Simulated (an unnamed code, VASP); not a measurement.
CsH in VASP and in the unnamed code

```
Cs H
1.0
     3.81841    0.00000    0.00000
     0.00000    3.81841    0.00000
     0.00000    0.00000    3.81841
Cs H
1 1
Direct
  0.00000 0.00000 0.00000
  0.50000 0.50000 0.50000
```

The cell comes from a database or a generator and needn't be the stable form of this composition.

Alike in both runs: task single point; functional PBE; k mesh 4 × 4 × 4; occupations fermi-dirac, width 0.04 eV; no spin polarisation.

|  | VASP | unnamed code |
| --- | --- | --- |
| version | VASP 6.6.1 | unnamed code |
| potentials or method | VASP PAW PBE potentials, release 64 (Cs_sv, H), cutoff 520 eV | all-electron LAPW, scalar-relativistic |

```tsv
	VASP	unnamed code	unnamed code less VASP
gap on the k mesh at the Fermi level (eV)	2.63	2.67	+0.038
least direct gap on the mesh (eV)	2.72	2.76	+0.037
pressure (GPa)	0.4	0.4	-0.06
```

The unnamed code ran all-electron here, so the differences hold the error of VASP's frozen core and of both bases.

Caveats: spin-orbit coupling is left out, which moves the levels of the heavy elements. A k mesh can miss the band edges. PBE gaps usually lie below the measured ones, often by a third to a half.

Run times:

|  | VASP | unnamed code |
| --- | --- | --- |
| wall time | not given | 0.94 s |
| run on | 1 core | 1 thread |
| processor | Intel Xeon Platinum 8259CL (Skylake/Cascade Lake) | Intel Xeon 6975P-C (Granite Rapids) |
| launch command | `mpirun -np 1 vasp_std > vasp.out` | `dft run input.yaml --threads 1 --pin off --max-ram 2560MiB --backend cpu --events-out ev --progress --plain --runs-dir out` |

Each run was timed once on a shared host, so it is rough. A run may also have computed things that aren't shown. The unnamed code was a development build. These times show the scale of the cost.
